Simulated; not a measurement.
# A point defect in WO3: O vacancy

Aim: make an O vacancy in a supercell of 32 atoms of WO3, relax it, and find its formation energy, moment and surroundings.

Program: an electronic-structure code. Level of theory: DFT PBE, scalar-relativistic, plane waves, PAW. These are calculated values, not measurements.

3 further runs of the same task are left out: 3 set aside as unsound or not needed.

## Step 1: Starting point

Symmetry: Pm-3m, No. 221, cubic system. The conventional cell has a = 3.826 Å, b = 3.826 Å, c = 3.826 Å, α = 90.00°, β = 90.00°, γ = 90.00°. Around W (site symmetry m-3m) lie 6 O at 1.91 Å. O (site symmetry 4/mmm) has 2 W at 1.91 Å in its first shell of neighbours.

Structure file:

```
W O
1.0
     3.82613    0.00000    0.00000
     0.00000    3.82613    0.00000
     0.00000    0.00000    3.82613
W O
1 3
Cartesian
  0.0000 0.0000 0.0000
  0.0000 0.0000 1.9131
  0.0000 1.9131 0.0000
  1.9131 0.0000 0.0000
```

It goes back to an entry of the Materials Project, which need not be the stable form.

It is the result of an earlier relaxation at this level (volume 14.00 Å³/atom; gap on the mesh: 0.63 eV).

The perfect supercell (rows 0 0 -2; 2 0 -1; 0 -2 -1 in vectors of this cell) was computed beforehand with the same settings: E(σ→0) = -96697.8593 eV for 32 atoms, gap 0.24 eV on its own mesh.

## Step 2: Setting up the defect

The atom at (0.250, 0.500, 0.500) of the supercell is taken out. The other atoms start on their ideal sites. Its neighbours are 2 W at 1.91 Å.

## Step 3: Relaxation at the host's cell

Contents of input.yaml:

```yaml
crystal:
  lattice:
    - [0.0, 0.0, -7.652261863]
    - [7.652261863, 0.0, -3.8261309315]
    - [0.0, -7.652261863, -3.8261309315]
  atoms:
    - { symbol: W, position: [0.5, 0.0, 0.0] }
    - { symbol: W, position: [1.0, 0.0, 0.0] }
    - { symbol: W, position: [0.25, 0.0, 0.5] }
    - { symbol: W, position: [0.75, 0.0, 0.5] }
    - { symbol: W, position: [0.25, 0.5, 0.0] }
    - { symbol: W, position: [0.75, 0.5, 0.0] }
    - { symbol: W, position: [0.5, 0.5, 0.5] }
    - { symbol: W, position: [0.0, 0.5, 0.5] }
    - { symbol: O, position: [0.75, 0.5, 0.5] }
    - { symbol: O, position: [0.0, 0.5, 1.0] }
    - { symbol: O, position: [0.5, 0.5, 1.0] }
    - { symbol: O, position: [0.0, 0.0, 0.5] }
    - { symbol: O, position: [0.5, 0.0, 0.5] }
    - { symbol: O, position: [0.25, 0.0, 1.0] }
    - { symbol: O, position: [0.75, 0.0, 1.0] }
    - { symbol: O, position: [0.625, 0.5, 0.25] }
    - { symbol: O, position: [0.125, 0.5, 0.25] }
    - { symbol: O, position: [0.375, 0.5, 0.75] }
    - { symbol: O, position: [0.875, 0.5, 0.75] }
    - { symbol: O, position: [0.375, 0.0, 0.25] }
    - { symbol: O, position: [0.875, 0.0, 0.25] }
    - { symbol: O, position: [0.625, 0.0, 0.75] }
    - { symbol: O, position: [0.125, 0.0, 0.75] }
    - { symbol: O, position: [0.375, 0.25, 0.0] }
    - { symbol: O, position: [0.875, 0.25, 0.0] }
    - { symbol: O, position: [0.125, 0.25, 0.5] }
    - { symbol: O, position: [0.625, 0.25, 0.5] }
    - { symbol: O, position: [0.125, 0.75, 0.0] }
    - { symbol: O, position: [0.625, 0.75, 0.0] }
    - { symbol: O, position: [0.375, 0.75, 0.5] }
    - { symbol: O, position: [0.875, 0.75, 0.5] }
  host:
    lattice:
      - [3.8261309315, 0.0, 0.0]
      - [0.0, 3.8261309315, 0.0]
      - [0.0, 0.0, 3.8261309315]
    atoms:
      - { symbol: W, position: [0.0, 0.0, 0.0] }
      - { symbol: O, position: [0.0, 0.0, 0.5] }
      - { symbol: O, position: [0.0, 0.5, 0.0] }
      - { symbol: O, position: [0.5, 0.0, 0.0] }
basis:
  ecutwfc: 420
  xc_grid: 2
kpoints:
  mp_grid: { grid: [1, 1, 1], shift: [0.0, 0.0, 0.0] }
hamiltonian:
  xc: pbe
scf:
  occupations: { method: gaussian, width: 0.01 }
output:
  forces: true
  stress: false
  eigenvalues: true
  charged_corrections: { defect_position: [0.25, 0.5, 0.5] }
relax:
  adjacent_minimum: "off"
  f_tol: 0.025
  max_steps: 45
```

The run is started by

```sh
$ dft run input.yaml --threads 4 --pin off --max-ram 10240MiB --backend cpu --events-out ev --progress --plain --runs-dir out
```

The log of the run, shortened:

```text
Warning: RAYON_NUM_THREADS=4 ignored (pool sized by the plan → 4); use --threads N
[...]
Pseudopotentials: kind: paw
Pseudopotential: W, paw, valence charge 14, recommended cutoff 420 eV (normal), W.paw
Pseudopotential: O, paw, valence charge 6, recommended cutoff 420 eV (normal), O.paw
Functional definition: PBE
[...]
Crystal: 31 atoms, lattice volume = 448.094 Å³
Basis set: ecut = 420 eV, 8777 PW (Γ), exchange–correlation on 108×120×120 points (8 copies of the dense FFT grid, shifted against one another)
Bands: 156, of which v1, the nominal top of the filled ones, is band 125 counted from 1 (124 counted from 0)
Symmetry: 16 space group operations
Space group: I4/mmm (ITA 139), of the structure as read, at distance tolerance 7.7e-5 Å
k-points: 1
[...]
SCF iter   1: F=—  HF=-96130.706262 eV  |F-HF|=—  |Δ(HF+E_count)|=         —  Δρ=1.73e-2  dr2=1.81e0  ethr=1.77e-3  ⟨swp⟩=6.0  Hψ=574  notcnv=0  defer=18
[...]
relax step   1: F+E_penalty+E_count = -96130.33171366 eV  Δ(F+E_penalty+E_count) = +0.000e0 eV  max|allowed force component| = 7.151e0 eV/Å  Δτ_max = 0.0000 Å  (27 SCF iters, dr2 threshold 1.56e-5 eV, accepted)
[...]
relax step   2: F+E_penalty+E_count = -96132.29993867 eV  Δ(F+E_penalty+E_count) = -1.968e0 eV  max|allowed force component| = 1.046e0 eV/Å  Δτ_max = 0.1359 Å  (18 SCF iters, dr2 threshold 1.00e-4 eV, accepted)
[...]
SCF iter  16: F=—  HF=-96132.838272 eV  |F-HF|=—  |Δ(HF+E_count)|=   5.72e-4  Δρ=4.66e-3  dr2=1.64e-1  ethr=8.96e-6  ⟨swp⟩=2.0  Hψ=222  notcnv=0  defer=21
```

## Step 4: The output, continued: O vacancy (site d), charge +0, atoms relaxed at the host's cell

The log, continued:

```text
SCF iter  17: F=—  HF=-96132.838073 eV  |F-HF|=—  |Δ(HF+E_count)|=   1.98e-4  Δρ=5.30e-3  dr2=2.08e-1  ethr=8.96e-6  ⟨swp⟩=2.0  Hψ=198  notcnv=0  defer=21
SCF iter  18: F=—  HF=-96132.835205 eV  |F-HF|=—  |Δ(HF+E_count)|=   2.87e-3  Δρ=6.07e-4  dr2=3.82e-3  ethr=8.96e-6  ⟨swp⟩=1.0  Hψ=135  notcnv=0  defer=21
SCF iter  19: F=—  HF=-96132.835157 eV  |F-HF|=—  |Δ(HF+E_count)|=   4.76e-5  Δρ=2.46e-4  dr2=6.51e-4  ethr=1.53e-6  ⟨swp⟩=1.0  Hψ=135  notcnv=0  defer=21
SCF iter  20: F=—  HF=-96132.835162 eV  |F-HF|=—  |Δ(HF+E_count)|=   5.35e-6  Δρ=1.25e-4  dr2=1.26e-4  ethr=2.60e-7  ⟨swp⟩=2.0  Hψ=152  notcnv=0  defer=21
SCF iter  21: F=—  HF=-96132.835157 eV  |F-HF|=—  |Δ(HF+E_count)|=   5.18e-6  Δρ=1.06e-4  dr2=6.89e-5  ethr=5.03e-8  ⟨swp⟩=2.0  Hψ=203  notcnv=0  defer=21
SCF iter  22: F=-96132.835121 eV  HF=-96132.835163 eV  |F-HF|=4.17e-5  |Δ(HF+E_count)|=   5.51e-6  Δρ=9.67e-5  dr2=4.99e-5  ethr=2.74e-8  ⟨swp⟩=12.0  Hψ=600  notcnv=0
SCF 3 converged in 22 iterations: F = -96132.835121 eV  dr2 = 4.99e-5
relax step   3: F+E_penalty+E_count = -96132.83512114 eV  Δ(F+E_penalty+E_count) = -5.352e-1 eV  max|allowed force component| = 9.132e-1 eV/Å  Δτ_max = 0.1215 Å  (22 SCF iters, dr2 threshold 6.84e-5 eV, accepted)
iter 1 solved again at ethr=1.40e-4 eV; its pass at ethr=3.10e-3 eV (dr2=3.50e-1 eV) is discarded
SCF iter   1: F=—  HF=-96133.055966 eV  |F-HF|=—  |Δ(HF+E_count)|=         —  Δρ=1.01e-2  dr2=3.52e-1  ethr=1.40e-4  ⟨swp⟩=2.0  Hψ=562  notcnv=0  defer=11
preconditioner: auto → LDOS  [insulator: Δε(μ)=0.040 eV  Ē_g=10.486 eV  σ=0.010 eV  W_gap=0.99  n_scr=118 (ndim 8)  ℏωp=23.9 eV  f_vac=0.194  D(μ)=6.20/eV (n_scr^D=32)  ε∞_Penn≈6.2  β→1.0]
SCF iter   2: F=—  HF=-96133.036852 eV  |F-HF|=—  |Δ(HF+E_count)|=   1.91e-2  Δρ=6.91e-3  dr2=2.97e-1  ethr=1.40e-4  ⟨swp⟩=3.0  Hψ=333  notcnv=0  defer=11
preconditioner: auto → Resta (q_TF=auto, 2.475 Å⁻¹)  ε∞=6.2  [insulator: Δε(μ)=0.050 eV  Ē_g=10.500 eV  σ=0.010 eV  W_gap=1.00  n_scr=118 (ndim 8)  ℏωp=23.9 eV  f_vac=0.193  D(μ)=0.64/eV (n_scr^D=0)  ε∞_Penn≈6.2  β→0.5]
SCF iter   3: F=—  HF=-96132.947696 eV  |F-HF|=—  |Δ(HF+E_count)|=   8.92e-2  Δρ=2.15e-3  dr2=1.20e-2  ethr=1.19e-4  ⟨swp⟩=3.0  Hψ=285  notcnv=0  defer=22
SCF iter   4: F=—  HF=-96132.948287 eV  |F-HF|=—  |Δ(HF+E_count)|=   5.91e-4  Δρ=8.31e-4  dr2=3.93e-3  ethr=4.78e-6  ⟨swp⟩=2.0  Hψ=232  notcnv=0  defer=24
SCF iter   5: F=—  HF=-96132.947988 eV  |F-HF|=—  |Δ(HF+E_count)|=   2.99e-4  Δρ=2.91e-4  dr2=6.91e-4  ethr=1.57e-6  ⟨swp⟩=2.0  Hψ=253  notcnv=0  defer=24
SCF iter   6: F=—  HF=-96132.947933 eV  |F-HF|=—  |Δ(HF+E_count)|=   5.49e-5  Δρ=1.32e-4  dr2=1.28e-4  ethr=2.76e-7  ⟨swp⟩=2.0  Hψ=221  notcnv=0  defer=24
SCF iter   7: F=-96132.947940 eV  HF=-96132.947942 eV  |F-HF|=2.39e-6  |Δ(HF+E_count)|=   9.28e-6  Δρ=6.56e-5  dr2=2.37e-5  ethr=2.08e-8  ⟨swp⟩=9.0  Hψ=714  notcnv=0
SCF 4 converged in 7 iterations: F = -96132.947940 eV  dr2 = 2.37e-5
relax step   4: F+E_penalty+E_count = -96132.94793996 eV  Δ(F+E_penalty+E_count) = -1.128e-1 eV  max|allowed force component| = 2.300e-1 eV/Å  Δτ_max = 0.1165 Å  (7 SCF iters, dr2 threshold 5.21e-5 eV, accepted)
SCF iter   1: F=—  HF=-96132.986722 eV  |F-HF|=—  |Δ(HF+E_count)|=         —  Δρ=3.02e-3  dr2=3.41e-2  ethr=1.40e-4  ⟨swp⟩=4.0  Hψ=318  notcnv=0  defer=24
preconditioner: auto → Resta (q_TF=auto, 2.475 Å⁻¹)  ε∞=6.2  [insulator: Δε(μ)=0.046 eV  Ē_g=10.524 eV  σ=0.010 eV  W_gap=1.00  n_scr=118 (ndim 8)  ℏωp=23.9 eV  f_vac=0.196  D(μ)=1.43/eV (n_scr^D=0)  ε∞_Penn≈6.2]
SCF iter   2: F=—  HF=-96132.979173 eV  |F-HF|=—  |Δ(HF+E_count)|=   7.55e-3  Δρ=1.54e-3  dr2=1.00e-2  ethr=1.36e-5  ⟨swp⟩=2.0  Hψ=242  notcnv=0  defer=24
preconditioner: auto → LDOS  [insulator: Δε(μ)=0.044 eV  Ē_g=10.515 eV  σ=0.010 eV  W_gap=1.00  n_scr=118 (ndim 8)  ℏωp=23.9 eV  f_vac=0.196  D(μ)=2.79/eV (n_scr^D=12)  ε∞_Penn≈6.2  β→1.0]
SCF iter   3: F=—  HF=-96132.981982 eV  |F-HF|=—  |Δ(HF+E_count)|=   2.81e-3  Δρ=2.31e-3  dr2=2.55e-2  ethr=4.02e-6  ⟨swp⟩=4.0  Hψ=324  notcnv=0  defer=24  recentre
SCF iter   4: F=—  HF=-96132.976551 eV  |F-HF|=—  |Δ(HF+E_count)|=   5.43e-3  Δρ=3.55e-4  dr2=5.05e-4  ethr=4.02e-6  ⟨swp⟩=2.0  Hψ=255  notcnv=0  defer=24
SCF iter   5: F=—  HF=-96132.977412 eV  |F-HF|=—  |Δ(HF+E_count)|=   8.61e-4  Δρ=2.66e-4  dr2=3.08e-4  ethr=2.02e-7  ⟨swp⟩=3.0  Hψ=226  notcnv=0  defer=24
SCF iter   6: F=—  HF=-96132.977352 eV  |F-HF|=—  |Δ(HF+E_count)|=   5.99e-5  Δρ=3.60e-5  dr2=5.67e-6  ethr=1.23e-7  ⟨swp⟩=2.0  Hψ=224  notcnv=0  defer=24
SCF iter   7: F=-96132.977351 eV  HF=-96132.977353 eV  |F-HF|=1.51e-6  |Δ(HF+E_count)|=   8.41e-7  Δρ=2.17e-5  dr2=1.87e-6  ethr=1.34e-9  ⟨swp⟩=11.0  Hψ=702  notcnv=0
SCF 5 converged in 7 iterations: F = -96132.977351 eV  dr2 = 1.87e-6
relax step   5: F+E_penalty+E_count = -96132.97735124 eV  Δ(F+E_penalty+E_count) = -2.941e-2 eV  max|allowed force component| = 4.374e-2 eV/Å  Δτ_max = 0.0378 Å  (7 SCF iters, dr2 threshold 3.35e-6 eV, accepted)
SCF iter   1: F=—  HF=-96132.976944 eV  |F-HF|=—  |Δ(HF+E_count)|=         —  Δρ=2.57e-4  dr2=3.84e-4  ethr=5.20e-7  ⟨swp⟩=2.0  Hψ=288  notcnv=0  defer=21
preconditioner: auto → Resta (q_TF=auto, 2.475 Å⁻¹)  ε∞=6.2  [insulator: Δε(μ)=0.048 eV  Ē_g=10.517 eV  σ=0.010 eV  W_gap=1.00  n_scr=118 (ndim 8)  ℏωp=23.9 eV  f_vac=0.196  D(μ)=1.06/eV (n_scr^D=0)  ε∞_Penn≈6.2]
SCF iter   2: F=—  HF=-96132.976873 eV  |F-HF|=—  |Δ(HF+E_count)|=   7.03e-5  Δρ=1.28e-4  dr2=6.63e-5  ethr=1.54e-7  ⟨swp⟩=2.0  Hψ=181  notcnv=0  defer=21
SCF iter   3: F=—  HF=-96132.977710 eV  |F-HF|=—  |Δ(HF+E_count)|=   8.36e-4  Δρ=6.21e-5  dr2=1.69e-5  ethr=2.65e-8  ⟨swp⟩=2.0  Hψ=220  notcnv=0  defer=21
SCF iter   4: F=—  HF=-96132.977706 eV  |F-HF|=—  |Δ(HF+E_count)|=   3.28e-6  Δρ=1.80e-5  dr2=1.92e-6  ethr=6.76e-9  ⟨swp⟩=2.0  Hψ=224  notcnv=0  defer=21
SCF iter   5: F=—  HF=-96132.977706 eV  |F-HF|=—  |Δ(HF+E_count)|=   2.78e-7  Δρ=6.68e-6  dr2=2.92e-7  ethr=7.68e-10  ⟨swp⟩=2.0  Hψ=201  notcnv=0  defer=21
SCF iter   6: F=—  HF=-96132.977706 eV  |F-HF|=—  |Δ(HF+E_count)|=   4.02e-9  Δρ=5.51e-6  dr2=1.58e-7  ethr=4.00e-11  ⟨swp⟩=10.0  Hψ=645  notcnv=0
SCF iter   7: F=-96132.977706 eV  HF=-96132.977706 eV  |F-HF|=3.74e-9  |Δ(HF+E_count)|=   2.10e-8  Δρ=1.61e-6  dr2=1.37e-8  ethr=4.00e-11  ⟨swp⟩=4.0  Hψ=485  notcnv=0
SCF 6 converged in 7 iterations: F = -96132.977706 eV  dr2 = 1.37e-8
relax step   6: F+E_penalty+E_count = -96132.97770602 eV  Δ(F+E_penalty+E_count) = -3.548e-4 eV  max|allowed force component| = 1.113e-2 eV/Å  Δτ_max = 0.0026 Å  (7 SCF iters, accepted)
SCF converged after 7 iterations
Free energy (F): -96132.977706 eV
Harris-Foulkes:  -96132.977706 eV  (|F-HF|=3.74e-9)
Internal energy: -96132.977670 eV  (E = F + TS)
E sigma→0 (E₀):  -96132.977688 eV
Entropy (-TS):   -0.000036 eV (-0.001 meV/atom)
Fermi energy:    6.556858 eV
--- Per-component energies (eV) ---
  E_band       = -2847.230435
  E_kinetic    = 7564.494128
  E_local      = -21413.043524  (includes V_loc(G=0)·N_el)
  E_nonlocal   = 1079.484212
  E_hartree    = 7879.147990
  E_xc         = -3799.701455
  E_vxc        = -4030.060002  (∫ρ·V_xc dr)
  E_paw        = -72124.818881  (= ΣΔE_a)
  E_vpaw       = -1806.457058  (= ΣTr[D̂ρ^β])
  E_aug_tail   = 0.056089  (compensation charges beyond the density's cutoff)
  E_ewald      = -15318.596229
  E_smearing   = -0.000036  (= −TS)
  E_closure    = 0.000000  (closes the sum)
  Σ components = -96132.977706   (vs F -96132.977706, Δ=0.00e0)
--- Forces (eV/Å), atoms counted from 1 ---
  atom   1  W      0.00000000    -0.00000000    -0.00000000
  atom   2  W      0.00000000     0.00000000     0.00000000
  atom   3  W     -0.00000000     0.00000000    -0.00000000
  atom   4  W     -0.00000000     0.00000000    -0.00000000
  atom   5  W      0.00000000    -0.00000000     0.00000000
  atom   6  W     -0.00000000    -0.00000000     0.00000000
  atom   7  W      0.00000000    -0.00000000    -0.01107991
  atom   8  W      0.00000000    -0.00000000     0.01107991
  atom   9  O      0.00000000     0.00000000    -0.00000000
  atom  10  O     -0.00000000    -0.00236840     0.00000000
  atom  11  O     -0.00000000     0.00236840     0.00000000
  atom  12  O      0.00236840     0.00000000     0.00000000
  atom  13  O     -0.00236840     0.00000000     0.00000000
  atom  14  O     -0.00000000     0.00000000     0.00000000
  atom  15  O     -0.00000000    -0.00000000     0.00000000
  atom  16  O      0.00000000     0.01113451     0.00027687
  atom  17  O      0.00000000     0.01113451    -0.00027687
  atom  18  O      0.00000000    -0.01113451     0.00027687
  atom  19  O      0.00000000    -0.01113451    -0.00027687
  atom  20  O     -0.00000000     0.00577195     0.00000000
  atom  21  O     -0.00000000     0.00577195     0.00000000
  atom  22  O     -0.00000000    -0.00577195     0.00000000
  atom  23  O     -0.00000000    -0.00577195     0.00000000
  atom  24  O     -0.00577195     0.00000000     0.00000000
  atom  25  O     -0.00577195     0.00000000     0.00000000
  atom  26  O     -0.01113451     0.00000000    -0.00027687
  atom  27  O     -0.01113451    -0.00000000     0.00027687
  atom  28  O      0.00577195     0.00000000     0.00000000
  atom  29  O      0.00577195     0.00000000     0.00000000
  atom  30  O      0.01113451     0.00000000     0.00027687
  atom  31  O      0.01113451     0.00000000    -0.00027687
  max |Σ_I F_I| component: 3.69e-18 eV/Å
--- Band table (eV) ---
  k-point 0: bands = ["-69.5646", "-69.5643", "-69.1150", "-69.1150", "-69.1147", "-69.1147", "-68.8595", "-68.8594", "-34.1872", "-34.1143", "-33.6736", "-33.6736", "-33.6672", "-33.6672", "-33.4525", "-33.4525", "-33.3919", "-33.3919", "-33.2285", "-33.2285", "-33.2245", "-33.2243", "-33.2150", "-33.2041", "-33.2041", "-33.1963", "-33.1961", "-33.1504", "-32.9720", "-32.9720", "-32.9704", "-32.9704", "-13.6758", "-12.3677", "-12.1086", "-11.9529", "-11.7655", "-11.6837", "-11.6721", "-11.4690", "-11.4123", "-11.3933", "-11.3933", "-11.3395", "-11.1154", "-11.0337", "-11.0337", "-10.8846", "-10.8846", "-10.8208", "-10.4102", "-10.4102", "-10.2633", "-10.2633", "-10.0332", "-1.7291", "-0.9436", "-0.8781", "-0.8781", "-0.8499", "-0.8155", "-0.7021", "-0.7006", "0.1513", "0.1513", "0.4667", "0.4667", "0.5792", "0.6509", "0.9806", "1.0497", "1.2008", "1.2008", "1.2100", "1.2758", "1.3612", "1.4110", "1.4195", "1.5503", "1.5503", "1.8152", "2.1952", "2.1952", "2.2316", "2.3500", "2.5051", "2.5051", "2.6167", "2.6167", "2.6409", "2.8523", "2.8523", "3.0247", "3.2790", "3.3052", "3.3052", "3.4789", "3.4789", "3.6216", "3.6893", "3.7725", "3.7725", "4.0624", "4.3742", "4.3742", "4.5096", "4.5859", "4.5859", "4.6668", "4.8584", "4.8584", "5.0251", "5.0340", "5.0340", "5.1373", "5.1410", "5.1410", "5.1461", "5.2902", "5.3596", "5.5750", "5.5750", "5.6853", "5.8715", "6.5328", "6.5822", "6.5822", "6.6150", "6.6150", "7.9188", "8.6645", "8.6645", "9.0384", "9.1516", "9.1516", "9.4026", "9.5405", "9.5774", "9.5820", "9.5820", "9.7073", "9.8826", "10.0358", "10.0358", "10.2990", "10.4614", "10.6201", "10.6201", "11.0213", "11.3048", "11.4176", "11.4693", "11.5689", "11.9444", "12.1045", "13.6480"]
--- Relaxed structure (6 steps of the walk, 6 accepted, 0 SCFs on fresh bases) ---
  F+E_penalty+E_count = -96132.97770602 eV   max|allowed force component| = 1.113e-2 eV/Å
  atoms:
    - { symbol: W, position: [0.49999999999999994, -3.290722437809272e-20, -8.958077747369782e-20] }
    - { symbol: W, position: [0.9999999999999999, -3.290722437809269e-20, -8.958077747369782e-20] }
    - { symbol: W, position: [0.24999999999999997, -3.290722437809315e-20, 0.49999999999999994] }
    - { symbol: W, position: [0.7499999999999999, -3.2907224378093124e-20, 0.49999999999999994] }
    - { symbol: W, position: [0.24999999999999997, 0.49999999999999994, -8.958077747369784e-20] }
    - { symbol: W, position: [0.7499999999999999, 0.49999999999999994, -8.958077747369789e-20] }
    - { symbol: W, position: [0.5101234826860612, 0.49999999999999994, 0.49999999999999994] }
    - { symbol: W, position: [-0.010123482686061336, 0.49999999999999994, 0.49999999999999994] }
    - { symbol: O, position: [0.7499999999999998, 0.49999999999999994, 0.49999999999999994] }
    - { symbol: O, position: [-0.015379050980359188, 0.49999999999999994, 1.0307581019607182] }
    - { symbol: O, position: [0.515379050980359, 0.49999999999999994, 0.9692418980392817] }
    - { symbol: O, position: [-0.01537905098035916, 0.030758101960718272, 0.49999999999999994] }
    - { symbol: O, position: [0.5153790509803591, -0.030758101960718272, 0.49999999999999994] }
    - { symbol: O, position: [0.24999999999999994, -3.2907224378092745e-20, 0.9999999999999999] }
    - { symbol: O, position: [0.7499999999999998, -3.290722437809273e-20, 0.9999999999999999] }
    - { symbol: O, position: [0.5790230173368274, 0.49999999999999994, 0.25792904471896877] }
    - { symbol: O, position: [0.16304793794420375, 0.49999999999999994, 0.25792904471896877] }
    - { symbol: O, position: [0.3369520620557962, 0.49999999999999994, 0.7420709552810311] }
    - { symbol: O, position: [0.9209769826631727, 0.49999999999999994, 0.7420709552810311] }
    - { symbol: O, position: [0.37387283966344725, -3.2907224378092895e-20, 0.2522543206731054] }
    - { symbol: O, position: [0.8738728396634472, -3.290722437809302e-20, 0.2522543206731054] }
    - { symbol: O, position: [0.6261271603365526, -3.2907224378093046e-20, 0.7477456793268945] }
    - { symbol: O, position: [0.1261271603365527, -3.2907224378093e-20, 0.7477456793268945] }
    - { symbol: O, position: [0.37387283966344725, 0.2522543206731054, -8.958077747369786e-20] }
    - { symbol: O, position: [0.8738728396634472, 0.2522543206731054, -8.958077747369784e-20] }
    - { symbol: O, position: [0.16304793794420375, 0.25792904471896877, 0.49999999999999994] }
    - { symbol: O, position: [0.5790230173368274, 0.25792904471896877, 0.49999999999999994] }
    - { symbol: O, position: [0.1261271603365527, 0.7477456793268945, -8.958077747369786e-20] }
    - { symbol: O, position: [0.6261271603365526, 0.7477456793268945, -8.958077747369773e-20] }
    - { symbol: O, position: [0.3369520620557962, 0.7420709552810311, 0.49999999999999994] }
    - { symbol: O, position: [0.9209769826631727, 0.7420709552810311, 0.49999999999999994] }
```

Wall time 18 s (4 threads of Arm Neoverse V2, shared host); peak memory 0.58 GiB.

Step by step:

```csv
step,energy from step 1 (eV/cell),largest force component (eV/Å)
1,0.0000,7.1511
2,-1.9682,1.0462
3,-2.5034,0.9132
4,-2.6162,0.2300
5,-2.6456,0.0437
6,-2.6460,0.0111
```

Step 1 is the start.

The largest move, 0.33 Å, is shared by several atoms, O17 among them.

## Step 5: Formation energy and levels

| charge | E(defect cell) - E(host) (eV) | formation energy (eV) | moment over the host's (μB) | largest move (Å) | neighbours |
| --- | --- | --- | --- | --- | --- |
| 0 | 564.882 | -0.09 | 0.00 | 0.33 | 2 W at 1.99 Å, 8 O at 2.44 Å |

Atoms are taken from and returned to the elements' standard states: O -564.968 eV an atom at this level.

## Step 6: Summary of results

| quantity | value |
| --- | --- |
| formation energy, neutral (Γ alone, not converged) | -0.09 eV |
| nearest atoms after relaxation, one image of each, neutral | 2 W at 1.99 Å, 8 O at 2.44 Å |

What this shows: The zone centre alone is far too coarse a mesh for this cell, so these numbers show that error and are not the defect's properties. Spin polarisation was off in the neutral run, so a moment could not show there. A cell of 32 sites leaves finite-size errors of tenths of an eV, or more where the defect fills or empties host bands. A distortion of lower symmetry was not tried. Spin-orbit coupling is left out, which matters for the bands of W.
